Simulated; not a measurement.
# Pd (Fm-3m): relaxation of cell and ions in Python

What cell does Pd (Fm-3m) relax to? Wanted for Pd (Fm-3m): a relaxation of cell and ions.

Computed with the Python package of the program. Level of theory: DFT PBE, plane waves, PAW.

## 1. The structure

Symmetry: Fm-3m, No. 225, cubic system. Conventional cell: a = 3.893 Å, b = 3.893 Å, c = 3.893 Å, α = 90.00°, β = 90.00°, γ = 90.00°. Pd (site symmetry m-3m) is surrounded by 12 Pd at 2.75 Å.

The script reads pd.extxyz:

```xyz
1
Lattice="0.0 1.9465 1.9465 1.9465 0.0 1.9465 1.9465 1.9465 0.0" Properties=species:S:1:pos:R:3 pbc="T T T"
Pd    0.00000000    0.00000000    0.00000000
```

## 2. The script

Contents of vcrelax.py:

```python
"""Relax cell and ions of Pd."""

import dft as az
from ase import Atoms
from ase.data import atomic_numbers
from ase.io import write
import numpy as np
import spglib

def edges_and_angles(cell):
    cell = np.asarray(cell)
    a, b, c = np.linalg.norm(cell, axis=1)
    cosines = cell[1] @ cell[2] / (b * c), cell[0] @ cell[2] / (a * c), cell[0] @ cell[1] / (a * b)
    return (a, b, c, *np.degrees(np.arccos(cosines)))


def main() -> None:
    crystal = az.Crystal.from_extxyz("pd.extxyz")

    # every cell quantity that the symmetry leaves free
    job = (
        crystal.calculation()
        .kpoints(14, 14, 14, center="gamma")
        .basis(41 * az.Ry)
        .occupations("fermi_dirac", width=0.1)
        .functional("pbe")
        .relax(force_tolerance=0.05, cell=True)
    )
    steps = []


    def collect(event):
        if event["event"] == "relax_step":
            steps.append(event["data"])


    res = job.session().plan().execute(on_event=collect)
    summary = res.report
    for s in steps:
        flag = "" if s["accepted"] else "  (rejected)"
        print("step %2d  E = %.5f eV  largest force component = %.4f eV/A%s" % (s["step"], s["lagrangian_ev"], s["allowed_force_max_ev_ang"], flag))

    first, last = steps[0], steps[-1]
    symbols = [site.symbol for site in res.lattice.sites]
    print(f"energy gained {first['lagrangian_ev'] - last['lagrangian_ev']:.4f} eV in {len(steps) - 1} steps")
    for label, vectors in (("before", first["cell_ang"]), ("after", res.lattice.cell_ang)):
        print(label, "a b c (A) {:.4f} {:.4f} {:.4f}  angles {:.2f} {:.2f} {:.2f}".format(*edges_and_angles(vectors)), f" V = {abs(np.linalg.det(vectors)):.3f} A^3")
    print("final stress xx yy zz (GPa, compression positive):", np.round(np.diag(summary["stress_gpa"]), 3) + 0.0)

    change = np.array(last["positions_ang"]) @ np.linalg.inv(last["cell_ang"]) - np.array(first["positions_ang"]) @ np.linalg.inv(first["cell_ang"])
    moved = np.linalg.norm(change @ np.array(last["cell_ang"]), axis=1)
    print("displacement within the cell, strain taken out (A):", " ".join(f"{s}:{d:.3f}" for s, d in zip(symbols, moved)))

    print("atom   start x y z (A)              end x y z (A)")
    for symbol, a, b in zip(symbols, first["positions_ang"], last["positions_ang"]):
        print(f"{symbol:3s}", " ".join(f"{v:8.4f}" for v in a), "  ", " ".join(f"{v:8.4f}" for v in b))

    fractions = [site.position_frac for site in res.lattice.sites]
    numbers = [atomic_numbers[s] for s in symbols]
    for tolerance in (1e-3, 1e-2, 1e-1):
        print(f"space group at {tolerance} A:", spglib.get_spacegroup((res.lattice.cell_ang, fractions, numbers), symprec=tolerance))

    relaxed = Atoms(symbols, positions=[site.position_ang for site in res.lattice.sites], cell=res.lattice.cell_ang, pbc=True)
    write("relaxed.cif", relaxed, format="cif")

    print("%-22s %14.5f eV" % ("F = E - TS", summary["free_energy_ev"]))
    print("%-22s %14.5f eV" % ("E", summary["internal_energy_ev"]))
    print("%-22s %14.5f eV" % ("Harris-Foulkes", summary["harris_foulkes_ev"]))
    print("%-22s %14.5f eV" % ("Fermi level", summary["fermi_energy_ev"]))


if __name__ == "__main__":
    main()
```

## 3. What the engine is handed

The engine receives this input:

```yaml
crystal:
  lattice:
    - [0.0, 1.9465, 1.9465]
    - [1.9465, 0.0, 1.9465]
    - [1.9465, 1.9465, 0.0]
  atoms:
    - { symbol: Pd, position: [0.0, 0.0, 0.0] }
basis:
  ecutwfc: 557.833418042754
kpoints:
  mp_grid:
    grid: [14, 14, 14]
    shift: [0.0, 0.0, 0.0]
hamiltonian:
  xc: pbe
scf:
  occupations:
    method: fermi_dirac
    width: 0.1
relax:
  f_tol: 0.05
  cell: {}
```

## 4. Running it

Run with:

```sh
> python vcrelax.py
```

Q: Predict the main results. Wanted: free energy; moves of the relaxation; energy gained; last largest force component; relaxed conventional cell; space group at the end.

**Answer**, as computed:

| quantity | value |
| --- | --- |
| free energy | -6972.8837 eV |
| moves of the relaxation | 3 |
| energy gained (ahead of the last change of basis) | 14.0 meV/atom |
| last largest force component | 0.0000 eV/Å |
| relaxed conventional cell | a = 3.946 Å, b = 3.946 Å, c = 3.946 Å, α = 90.00°, β = 90.00°, γ = 90.00° |
| space group at the end | Fm-3m |

What this shows: Against the measured lattice constant a of Pd, 3.8902 Å (293.15 K; quoted in “Dislocation healing during hydrogen absorption and desorption in palladium”, 2022, arxiv:2204.14071), the calculated 3.946 Å is off by +1.4 %. That is the cell relaxed with PBE, without thermal expansion or zero-point motion. The volume grew by 4.2 % over 3 moves, and the space group stayed Fm-3m. What to keep in mind:
- The zero of the levels is a convention of the potentials, so an absolute Fermi energy is no work function.
- Energies along a relaxation are free energies. Rows at an unchanged volume are solved on a plane-wave basis chosen afresh for that cell, so the energy jumps there and such rows are no steps of the walk.
- Edges and angles that the script prints are those of the cell as typed, here a primitive one.

**Sources of the measured values.**

“Dislocation healing during hydrogen absorption and desorption in palladium”, 2022, arxiv:2204.14071 quotes, for a bulk crystal of Pd at 293.15 K: lattice constant a 3.8902 ± 0.0006 Å.

Of two timed runs behind this, the shorter took 6 s of wall time and the longer 6.9 s, on one thread of Arm Neoverse V2. The hosts were shared, and the program was a development build.
